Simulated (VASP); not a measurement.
The system is LiTaO3.

```
CELL_PARAMETERS angstrom
2.57700 1.48783 4.59433
-2.57700 1.48783 4.59433
0.00000 -2.97566 4.59433
ATOMIC_POSITIONS crystal
Li 0.28080 0.28080 0.28080
Li 0.78080 0.78080 0.78080
Ta 0.00090 0.00090 0.00090
Ta 0.50090 0.50090 0.50090
O 0.11927 0.36370 0.72643
O 0.72643 0.11927 0.36370
O 0.36370 0.72643 0.11927
O 0.22643 0.86370 0.61927
O 0.86370 0.61927 0.22643
O 0.61927 0.22643 0.86370
```

- Program: VASP 6.6.1
- Task: relaxation of cell and atoms
- Functional: LDA
- Potentials or basis: VASP PAW LDA potentials, release 64 (Li_sv, Ta_pv, O)
- Cutoff: 600 eV
- k mesh: 6 × 6 × 6
- Occupations: gaussian, width 0.03 eV
- Spin: no spin polarisation

At the start: pressure -5.0 GPa; volume 10.57 Å³/atom.

Question: How do energy, volume and symmetry change on relaxing?

Answer: Over 21 steps the energy falls by 7.2 meV/atom and the volume is 10.16 Å³/atom (-3.8 %); space group R3c (No. 161, to 0.05 Å).

The path:
```
step  energy change (eV)  largest force (eV/Å)  pressure (GPa)  volume (Å³)
   1              0.0000                0.2633           -4.97       105.69
   2              0.0057                0.5304            6.57       100.75
   3             -0.0412                0.3057            0.32       103.26
   4             -0.0573                0.1505            0.09       102.73
   5             -0.0576                0.1626            0.08       102.64
   6             -0.0638                0.1020           -0.42       102.59
   7             -0.0677                0.0493           -1.18       102.51
   8             -0.0705                0.0430            0.02       101.89
   9             -0.0705                0.0478            0.12       101.85
  10             -0.0705                0.0462            0.11       101.86
  11             -0.0709                0.0351            0.09       101.81
  12             -0.0715                0.0322            0.06       101.66
  13             -0.0717                0.0299           -0.03       101.69
  14             -0.0720                0.0245           -0.28       101.77
  15             -0.0721                0.0228           -0.20       101.74
  16             -0.0722                0.0336            0.03       101.65
  17             -0.0722                0.0365            0.08       101.63
  18             -0.0723                0.0307            0.07       101.63
  19             -0.0724                0.0140            0.05       101.62
  20             -0.0724                0.0115            0.04       101.62
  21             -0.0724                0.0091            0.01       101.64
```

Final structure:
```xyz
10
Lattice="2.5378 1.4652 4.5558 -2.5378 1.4652 4.5558 0.0000 -2.9304 4.5558" Properties=species:S:1:pos:R:3 pbc="T T T"
Li    0.0000    0.0000    3.8735
Li    0.0000    0.0000   10.7071
Ta    0.0000    0.0000   13.6554
Ta    0.0000    0.0000    6.8217
O    -0.6586   -1.4124    5.5060
O     1.5525    0.1359    5.5060
O    -0.8939    1.2765    5.5060
O    -1.6439   -0.1887    7.7839
O     0.6586    1.5180    7.7839
O     0.9853   -1.3293    7.7839
```

Caveat: the cutoff is under 1.25 times the usual one of these potentials, so pressure, stress and relaxed cells hold a basis-set (Pulay) error.

Run time: the LDA cell relaxation behind this (10 atoms in its input) took 11 min on 4 MPI ranks of AMD EPYC 7R13 (Zen 3). The command was `mpirun -np 4 vasp_std > vasp.out`. The host was shared with other jobs.
